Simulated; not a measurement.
Density of states of Cu3Pd

```cif
data_structure
_symmetry_space_group_name_H-M 'P4/mmm'
_symmetry_Int_Tables_number 123
_cell_length_a 3.6970
_cell_length_b 3.6970
_cell_length_c 3.6590
_cell_angle_alpha 90.000
_cell_angle_beta 90.000
_cell_angle_gamma 90.000
_cell_volume 50.01
loop_
_atom_site_label
_atom_site_type_symbol
_atom_site_symmetry_multiplicity
_atom_site_Wyckoff_symbol
_atom_site_fract_x
_atom_site_fract_y
_atom_site_fract_z
_atom_site_occupancy
Cu1 Cu 2 e 0.00000 0.50000 0.50000 1
Cu2 Cu 1 c 0.50000 0.50000 0.00000 1
Pd1 Pd 1 a 0.00000 0.00000 0.00000 1
```

The runs use the primitive cell with vectors (3.697, 0.000, 0.000), (0.000, 3.697, 0.000), (0.000, 0.000, 3.659) Å, to which the k mesh refers.

The cell is COD entry 1525112, as deposited and not checked against the literature; nothing was relaxed.

Spin polarisation is left out, and whether a magnetic state lies lower isn't shown here.

Computed with an electronic-structure code, DFT, PBE, all-electron LAPW, scalar-relativistic.

The runs use a Γ-centred 9×9×9 k mesh, Fermi–Dirac smearing of 0.08 eV, basis error target 0.5 meV/atom, no spin polarisation.

States per eV and cell, averaged over 0.6 eV, from -8.8 to 5.4 eV, with energies (bin centres) from the Fermi level; empty bins are left out. The partial columns, the largest 3 alone, are projections on Löwdin-orthogonalised atomic shells (those that the program's projection atoms carry: the occupied ones and, for some elements, an empty d or f shell; other empty shells have no column), summed over atoms of an element. Weights on diffuse s and p shells depend on that basis and aren't pure angular character.

| E (eV) | total | Cu 3d | Pd 4d | Cu 4s |
| --- | --- | --- | --- | --- |
| -8.6 | 0.06 | 0.00 | 0.00 | 0.05 |
| -8.0 | 0.24 | 0.00 | 0.00 | 0.23 |
| -7.4 | 0.38 | 0.01 | 0.01 | 0.35 |
| -6.8 | 0.52 | 0.02 | 0.02 | 0.46 |
| -6.2 | 0.84 | 0.06 | 0.08 | 0.67 |
| -5.6 | 1.35 | 0.22 | 0.34 | 0.75 |
| -5.0 | 3.48 | 1.20 | 1.33 | 0.87 |
| -4.4 | 4.52 | 2.20 | 1.85 | 0.41 |
| -3.8 | 8.35 | 5.09 | 2.96 | 0.09 |
| -3.2 | 7.66 | 5.75 | 1.56 | 0.20 |
| -2.6 | 13.37 | 11.41 | 1.43 | 0.31 |
| -2.0 | 11.65 | 10.24 | 1.04 | 0.19 |
| -1.4 | 11.71 | 8.64 | 2.82 | 0.18 |
| -0.8 | 6.19 | 3.63 | 2.11 | 0.33 |
| -0.2 | 1.62 | 0.63 | 0.31 | 0.52 |
| 0.4 | 1.02 | 0.25 | 0.13 | 0.41 |
| 1.0 | 0.75 | 0.10 | 0.10 | 0.23 |
| 1.6 | 1.19 | 0.12 | 0.14 | 0.29 |
| 2.2 | 1.14 | 0.09 | 0.09 | 0.27 |
| 2.8 | 1.10 | 0.07 | 0.06 | 0.21 |
| 3.4 | 0.89 | 0.04 | 0.04 | 0.16 |
| 4.0 | 0.76 | 0.03 | 0.02 | 0.11 |
| 4.6 | 0.65 | 0.02 | 0.01 | 0.08 |
| 5.2 | 0.85 | 0.02 | 0.04 | 0.34 |

(1) Where is the centre of the filled Cu 3d states between -14 eV and the top of the filled states?

Results:

(1) -2.46 eV from the Fermi level.

Cost: the run behind this (4 atoms in its input) took 2.1 min of wall time on one thread (processor not recorded). The program was a development build.
